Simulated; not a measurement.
**What a change of settings does to a run on TiAu**

Structure from Materials Project entry mp-11259 (possibly hypothetical), not relaxed further. The listed cell was then made from it by scaling, straining or moving an atom.

First run: DFT, PBEsol, PAW with the program's default frozen-core files, scalar-relativistic.

Command: `dft run input.yaml --threads 1 --pin off --max-ram 3072MiB --backend cpu --events-out ev --progress --plain --runs-dir out` The run took 10 s on 1 thread of Arm Neoverse V1, on a shared host, peak memory 0.43 GiB.

```yaml
crystal:
  lattice:
    - [3.251388546, 0.0, 0.0]
    - [0.0, 3.251388546, 0.0]
    - [0.0, 0.0, 3.251388546]
  atoms:
    - { symbol: Ti, position: [0.5, 0.5, 0.5], spin: 1.0 }
    - { symbol: Au, position: [0.0, 0.0, 0.0] }
magnetization:
  spin_polarized: true
kpoints:
  mp_grid: { grid: [10, 10, 10] }
scf:
  occupations: { method: fermi_dirac, width: 0.03 }
hamiltonian:
  xc: pbesol
  pseudopotentials: { kind: paw }
output:
  forces: true
  stress: true
  eigenvalues: true
  efg: { contact_densities: true }
```

Result: converged; pressure -4.09 GPa; moment 0.56 μB; 14 SCF iterations.

No spin–orbit coupling, which matters for the heavy atoms here.

The input is then changed:

```diff
@@ -14,6 +14,7 @@
   occupations: { method: fermi_dirac, width: 0.03 }
 hamiltonian:
-  xc: pbesol
+  xc: r2scan
   pseudopotentials: { kind: paw }
+  dispersion: d3bjatm
 output:
   forces: true
@@ -21,3 +22,7 @@
   eigenvalues: true
   efg: { contact_densities: true }
+  write_density: true
+  write_potential: true
+  elf: true
+  volumetric_format: npy
```

**Question.** What does the second run give?

**Answer.** It converged; pressure -0.47 GPa; moment 1.28 μB; 14 SCF iterations.
